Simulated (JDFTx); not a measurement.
Runs of JDFTx 1.7.0 (patched build) on ZnS. It takes space group F-43m (No. 216, cubic). The conventional cell has a = 5.404 Å, b = 5.404 Å, c = 5.404 Å, α = 90.00°, β = 90.00°, γ = 90.00°. Around Zn (site symmetry -43m) lie 4 S at 2.34 Å. Around S (site symmetry -43m) lie 4 Zn at 2.34 Å. 

```csv
task,level,potentials or basis,k mesh,cutoff (eV),band ratio of the Davidson solver,density cutoff over wavefunction cutoff,max SCF steps,SCF threshold on the energy,solver of the electrons,gap on the mesh (eV)
single point,PBE,PseudoDojo-SR-PBE-0.5-standard,9 × 9 × 9,1143,-,4,100,1e-08 Ha,scf,2.11
single point,PBE,PseudoDojo-SR-PBE-0.5-standard,9 × 9 × 9,1143,-,8,100,1e-09 Ha,scf,2.11
single point,r2SCAN,SG15-PBE-1.2,6 × 6 × 6,1088,-,8,100,1e-09 Ha,scf,2.62
single point,LDA,PseudoDojo-SR-LDA-0.4.1-standard,9 × 9 × 9,980,-,8,100,1e-09 Ha,scf,(a)
```

Alike in all rows: no spin polarisation; cell as given; smearing fermi-dirac 0.05 eV.

Question: Estimate the missing entries.

Answer: (a) 1.86.

Caveats: an odd mesh through Γ misses points on the zone boundary, where band edges often lie (some runs); the empty levels aren't tightly converged (some runs).

Not every run made on this cell is shown here.

Wall times with 2 atoms in the input: LDA single point, 89 s; PBE single point (2 runs), 2.5 to 2.9 min each; r2SCAN single point, 10 min. They ran on one thread of Arm Neoverse V1. Launch command: `jdftx -c 1 -i ZnS.in -o ZnS.out`. This isn't a like-for-like benchmark. The hosts were shared with other jobs, which can slow a run.
